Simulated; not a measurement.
## Ta2O5: band structure with r2SCAN

Ta2O5:

```xyz
7
Lattice="-2.6517 2.6517 4.7935 2.6517 -2.6517 4.7935 2.6517 2.6517 -4.7935" Properties=species:S:1:pos:R:3 pbc="T T T"
Ta    0.0000    0.0000    7.6880
Ta    0.0000    0.0000    1.8991
O     1.3259    1.3259    2.3968
O     1.3259    1.3259   -2.3968
O     1.3259   -1.3259    2.3968
O    -1.3259    1.3259    2.3968
O     0.0000    0.0000    0.0000
```

The cell comes from a database or a generator and needn't be the stable form of this composition.

```yaml
Program: an electronic-structure code
Task: band structure
Functional: r2SCAN
Potentials_or_basis: built-in PAW
Cutoff: "500 eV (not typed: the program's choice for these potentials)"
k_mesh: 7 × 7 × 7
Occupations: fermi-dirac, width 0.05 eV
Spin: spin-orbit coupling, no magnetisation
Path: "[[\"G\", \"X\", \"Y\", \"S\", \"G\", \"Z\", \"S1\", \"N\", \"P\", \"Y1\", \"Z\"], [\"X\", \"P\"]]"
Points_for_each_segment_of_the_path: 10
```

- Pressure: -4.5 GPa
- Largest force: 0.031 eV/Å
- Band gap on the k mesh: 2.03 eV, direct
- Band gap along the path: 2.03 eV, direct

Forces on the atoms (eV/Å):
```
Ta   0.000  0.000  0.031
Ta   0.000  0.000 -0.031
O    0.000  0.000  0.000
O    0.000  0.000  0.000
O    0.000  0.000  0.000
O    0.000  0.000  0.000
O    0.000  0.000  0.000
```

Stress tensor (GPa, compression positive):
```
-5.12  0.00  0.00
 0.00 -5.12  0.00
 0.00  0.00 -3.21
```

Levels at the corners of the path, in eV from the valence-band top:
```
point  band 54  band 55  band 56  band 57  band 58  band 59
    Γ    -1.13     0.00     0.00     2.03     2.03     2.14
    X    -2.12    -2.02    -2.02     2.38     2.38     4.19
    Y    -1.90    -1.29    -1.29     2.96     2.96     4.14
    S    -1.09    -0.48    -0.48     3.61     3.61     4.11
    Γ    -1.13     0.00     0.00     2.03     2.03     2.14
    Z    -1.19     0.00     0.00     2.21     2.21     3.96
   S1    -1.09    -0.48    -0.48     3.61     3.61     4.11
    N    -0.81    -0.80    -0.80     3.36     3.36     4.02
    P    -2.14    -2.09    -2.09     3.03     3.03     3.22
   Y1    -1.90    -1.29    -1.29     2.96     2.96     4.14
    Z    -1.19     0.00     0.00     2.21     2.21     3.96
    X    -2.12    -2.02    -2.02     2.38     2.38     4.19
    P    -2.14    -2.09    -2.09     3.03     3.03     3.22
```

Run time: 55 s on 4 threads of Intel(R) Xeon(R) 6975P-C (Granite Rapids), on a shared host, peak memory 2.1 GiB.

Caveat: the PAW data sets come from PBE, with cores solved anew for the run's functional, which leaves a small shift of forces and pressure. r2SCAN opens gaps a little over a GGA but as a rule still falls short of measured ones.
